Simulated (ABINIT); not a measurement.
# TaS2 (P-3m1) in ABINIT: a series of runs

One crystal, TaS2, is run at these levels: LDA-Teter, PBE, LDA; tasks: band structure.

Everything below comes from runs of ABINIT 10.8.3 (patched build). Logs are shortened: lines on timing, memory, paths and dates and some standing lists are left out, and cuts for length are marked. The log counts tension as positive stress, the text compression.

### 1 The crystal as given

The structure is trigonal, space group P-3m1 (No. 164). The conventional cell has a = 3.350 Å, b = 3.350 Å, c = 5.860 Å, α = 90.00°, β = 90.00°, γ = 120.00°. Ta (site symmetry -3m) is surrounded by 6 S at 2.43 Å. Around S (site symmetry 3m) lie 3 Ta at 2.43 Å.

### 2 Band structure, LDA-Teter

The input, run.abi:

```
# Datasets: ground state, then fixed potential
ndtset 2

# Pseudopotentials
pp_dirpath "./"
pseudos "Ta.LDA_PW-JTH.xml, S.LDA_PW-JTH.xml"

# Structure
acell 3*1.0 Angstrom
rprim
     3.3500000000     0.0000000000     0.0000000000
    -1.6750000000     2.9011851027     0.0000000000
     0.0000000000     0.0000000000     5.8600000000
ntypat 2
znucl 73 16
natom 3
typat 1 2 2
xred
     0.0000000000     0.0000000000     0.0000000000
     0.6666666667     0.3333333333     0.7500000000
     0.3333333333     0.6666666667     0.2500000000

# Plane-wave basis
ecut 20.0
pawecutdg 40.0

# Exchange and correlation
ixc 1

# Bands and occupations
occopt 3
tsmear 0.05 eV

# SCF cycle
nstep 100

# Output
iomode 3
prtwf 0
prteig 0
prtebands 0
prtden1 1

# Dataset 1
kptopt1 1
ngkpt1 9 9 5
nshiftk1 1
shiftk1 0.0 0.0 0.0
nband1 17
tolvrs1 1.0e-9

# Dataset 2: bands along G-M-K-G-A-L-H-A
iscf2 -2
getden2 1
nband2 21
nbdbuf2 2
tolwfr2 1.0e-12
kptopt2 -7
ndivsm2 6
prteig2 1
kptbounds2
     0.0000000000     0.0000000000     0.0000000000
     0.5000000000     0.0000000000     0.0000000000
     0.3333333333     0.3333333333     0.0000000000
     0.0000000000     0.0000000000     0.0000000000
     0.0000000000     0.0000000000     0.5000000000
     0.5000000000     0.0000000000     0.5000000000
     0.3333333333     0.3333333333     0.5000000000
     0.0000000000     0.0000000000     0.5000000000
```

Potentials or basis: JTH PAW LDA v2.0.

Run with:

```bash
> abinit run.abi > log 2>&1
```

run.abo:

```text
.Version 10.8.3 of ABINIT
 DATASET    1 : space group P-3 m 1 (#164); Bravais hP (primitive hexag.)
================================================================================
 Values of the parameters that define the memory need for DATASET  1.
     intxc =       0    ionmov =       0      iscf =      17    lmnmax =      18
     lnmax =       6     mgfft =      48  mpssoang =       3    mqgrid =    3153
     natom =       3  nloc_mem =       2    nspden =       1   nspinor =       1
    nsppol =       1      nsym =      12    n1xccc =       1    ntypat =       2
    occopt =       3   xclevel =       1
       mpw =        1655          nfft =       34992          nkpt =          50
 PAW method is used; the additional fine FFT grid is defined by:
   mgfftf=        64    nfftf =    102400
================================================================================
================================================================================

 DATASET    2 : space group P-3 m 1 (#164); Bravais hP (primitive hexag.)
================================================================================
 Values of the parameters that define the memory need for DATASET  2.
     intxc =       0    ionmov =       0      iscf =      -2    lmnmax =      18
     lnmax =       6     mgfft =      48  mpssoang =       3    mqgrid =    3153
     natom =       3  nloc_mem =       2    nspden =       1   nspinor =       1
    nsppol =       1      nsym =      12    n1xccc =       1    ntypat =       2
    occopt =       3   xclevel =       1
       mpw =        1662          nfft =       34992          nkpt =          73
 PAW method is used; the additional fine FFT grid is defined by:
   mgfftf=        64    nfftf =    102400
================================================================================
================================================================================

--------------------------------------------------------------------------------
------------- Echo of variables that govern the present computation ------------
--------------------------------------------------------------------------------
 -outvars: echo values of preprocessed input variables --------
            acell      1.8897261259E+00  1.8897261259E+00  1.8897261259E+00 Bohr
              amu      1.80947900E+02  3.20660000E+01
             ecut      2.00000000E+01 Hartree
           getden1          0
           getden2          1
             iscf1         17
             iscf2         -2
                       outvar_i_n : Printing only first  50 k-points.
           jdtset        1    2
                       outvar_i_n : Printing only first  50 k-points.
           kptopt1          1
           kptopt2         -7
         kptrlatt        9    0    0      0    9    0      0    0    5
          kptrlen1     5.53689755E+01
          kptrlen2     3.00000000E+01
[... 919 lines left out ...]
 ----iterations are completed or convergence reached----

 Mean square residual over all n,k,spin=   60.288E-14; max=  99.993E-14
 reduced coordinates (array xred) for    3 atoms
       0.000000000000      0.000000000000      0.000000000000
       0.666666666667      0.333333333333      0.750000000000
       0.333333333333      0.666666666667      0.250000000000

 cartesian coordinates (angstrom) at end:
    1      0.00000000000000     0.00000000000000     0.00000000000000
    2      1.67500000000000     0.96706170090000     4.39500000000000
    3     -0.00000000000000     1.93412340180000     1.46500000000000
 length scales=  1.889726125908  1.889726125908  1.889726125908 bohr
              =  1.000000000000  1.000000000000  1.000000000000 angstroms
 Eigenvalues (hartree) for nkpt=  73  k points:
 kpt#   1, nband= 21, wtk=  1.00000, kpt=  0.0000  0.0000  0.0000 (reduced coord)
  -2.35644   -1.12392   -1.12297   -1.12297   -0.38434   -0.30690   -0.08674    0.01444
   0.01444    0.12320    0.14325    0.14325    0.16955    0.16955    0.17811    0.31977
   0.31977    0.35931    0.36661    0.49739    0.49739
 kpt#   2, nband= 21, wtk=  1.00000, kpt=  0.0417  0.0000  0.0000 (reduced coord)
  -2.35643   -1.12388   -1.12317   -1.12302   -0.38332   -0.30695   -0.08552    0.01261
   0.01502    0.12427    0.13262    0.13702    0.17246    0.17599    0.18108    0.31548
   0.31949    0.36694    0.37096    0.49508    0.50060
 kpt#   3, nband= 21, wtk=  1.00000, kpt=  0.0833  0.0000  0.0000 (reduced coord)
  -2.35641   -1.12378   -1.12373   -1.12315   -0.38030   -0.30711   -0.08191    0.00777
   0.01667    0.11154    0.12569    0.12651    0.17169    0.18786    0.18970    0.30847
   0.31902    0.38149    0.38546    0.48970    0.50983
 kpt#   4, nband= 21, wtk=  1.00000, kpt=  0.1250  0.0000  0.0000 (reduced coord)
  -2.35637   -1.12465   -1.12360   -1.12335   -0.37539   -0.30737   -0.07603    0.00138
   0.01912    0.08701    0.11430    0.12746    0.16828    0.19869    0.19997    0.30471
   0.31926    0.39825    0.40593    0.48505    0.52431
 kpt#   5, nband= 21, wtk=  1.00000, kpt=  0.1667  0.0000  0.0000 (reduced coord)
[... 261 lines left out ...]
   0.01938    0.06815    0.08792    0.10571    0.18302    0.19046    0.23643    0.30877
   0.32579    0.40754    0.44388    0.48022    0.50587
 kpt#  71, nband= 21, wtk=  1.00000, kpt=  0.0476  0.0476  0.5000 (reduced coord)
  -2.35641   -1.12379   -1.12372   -1.12315   -0.37035   -0.32512   -0.03518   -0.00312
   0.01751    0.05689    0.10908    0.11995    0.17968    0.18188    0.22581    0.31951
   0.33132    0.38934    0.43490    0.49055    0.50725
 kpt#  72, nband= 21, wtk=  1.00000, kpt=  0.0238  0.0238  0.5000 (reduced coord)
  -2.35643   -1.12389   -1.12316   -1.12302   -0.37332   -0.32553   -0.03829    0.00862
   0.01603    0.04504    0.12828    0.13226    0.17307    0.17352    0.21776    0.33030
   0.33448    0.37581    0.42824    0.50060    0.50707
 kpt#  73, nband= 21, wtk=  1.00000, kpt=  0.0000  0.0000  0.5000 (reduced coord)
  -2.35644   -1.12393   -1.12297   -1.12297   -0.37433   -0.32566   -0.03935    0.01548
   0.01548    0.03810    0.13806    0.13806    0.16847    0.16847    0.21478    0.33548
   0.33548    0.37010    0.42587    0.50492    0.50609

== END DATASET(S) ==============================================================
================================================================================

 -outvars: echo values of variables after computation  --------
            acell      1.8897261259E+00  1.8897261259E+00  1.8897261259E+00 Bohr
           etotal1    -8.0097318689E+01
            fcart1     2.8355950013E-29  1.6371315373E-29 -0.0000000000E+00
                       2.8355950013E-29 -8.1856576866E-29 -1.4891674119E-02
                      -5.6711900027E-29  6.5485261493E-29  1.4891674119E-02
            rprim      3.3500000000E+00  0.0000000000E+00  0.0000000000E+00
                      -1.6750000000E+00  2.9011851027E+00  0.0000000000E+00
                       0.0000000000E+00  0.0000000000E+00  5.8600000000E+00
           strten1     1.2488725174E-05  1.2488724964E-05 -1.5363660754E-04
                       0.0000000000E+00  0.0000000000E+00  0.0000000000E+00
           xangst      0.0000000000E+00  0.0000000000E+00  0.0000000000E+00
                       1.6750000000E+00  9.6706170090E-01  4.3950000000E+00
                      -8.1732554461E-17  1.9341234018E+00  1.4650000000E+00
             xred      0.0000000000E+00  0.0000000000E+00  0.0000000000E+00
                       6.6666666667E-01  3.3333333333E-01  7.5000000000E-01
                       3.3333333333E-01  6.6666666667E-01  2.5000000000E-01
 Calculation completed.
```

Wall time 98 s (1 thread of Arm Neoverse V2, shared host); peak memory 0.12 GiB.

What came out:

* Free energy: -2179.5591 eV
* Pressure: 1.3 GPa
* Largest force: 0.766 eV/Å
* Band gap on the k mesh: none (metal or under the smearing width)
* Valence electrons inside the program's atomic spheres: Ta 10.67; S 3.62

Forces on the atoms (eV/Å):
```
Ta   0.000  0.000  0.000
S    0.000  0.000 -0.766
S    0.000  0.000  0.766
```

Levels at the corners of the path, in eV from the Fermi level:
```csv
point,band 10,band 11,band 12,band 13,band 14,band 15
Γ,-1.25,-0.70,-0.70,0.01,0.01,0.24
M,-4.04,-3.40,-2.19,-0.79,2.41,2.95
K,-3.74,-3.74,-3.11,1.13,2.13,2.13
Γ,-1.25,-0.70,-0.70,0.01,0.01,0.24
A,-3.57,-0.85,-0.85,-0.02,-0.02,1.24
L,-4.18,-2.15,-1.90,-1.25,2.40,2.95
H,-3.74,-3.47,-3.47,1.22,1.43,1.43
A,-3.57,-0.85,-0.85,-0.02,-0.02,1.24
```

Caveat: spin-orbit coupling is left out, which moves the levels of the heavy elements.

(Continued in part 2 of 2.)
